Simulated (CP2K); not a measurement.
**CuO (Tenorite): equation of state with PBEsol**

CuO (Tenorite):

```
Cu O
1.0
     2.90398    0.00000    0.00000
     0.88211    2.76677    0.00000
    -0.69480   -0.50774    5.05944
Cu O
2 2
Direct
  0.49680 0.00320 0.50000
  0.00320 0.49680 0.00000
  0.40560 0.57140 0.75370
  0.57140 0.40560 0.25370
```

```yaml
Program: CP2K 2026.2
Task: equation of state
Functional: PBEsol
Potentials_or_basis: POTENTIAL_UZH Cu GTH-PBE-q11, O GTH-PBE-q6; TZVP-MOLOPT-PBE-GTH basis
Density_cutoff: 8163 eV
k_mesh: 10 × 10 × 5
Occupations: fermi-dirac, width 0.05 eV
Spin: no spin polarisation
```

- Equilibrium volume: 10.22 Å³/atom
- Bulk modulus at fixed shape and positions: 183 GPa
- Pressure derivative of the bulk modulus: 4.9 (rough: it moves with the points fitted)

Energy against volume, from the lowest point:
| volume (Å³/atom) | energy (meV/atom) |
| --- | --- |
| 9.553 | 28.64 |
| 9.756 | 13.31 |
| 9.959 | 3.98 |
| 10.163 | 0.00 |
| 10.366 | 0.98 |
| 10.569 | 6.09 |
| 10.772 | 15.03 |

All runs of the series together: 11 min on 3 threads of Arm Neoverse V2, with other jobs on the host.

Caveat: the cell was scaled at fixed shape and fractional positions, which overstates the stiffness of a crystal with free parameters, most of all of layers and chains; the potentials were made for another functional, which shifts forces and pressure; the basis of atomic orbitals isn't converged, which shifts pressures, moduli and gaps; the run has no spin polarisation.
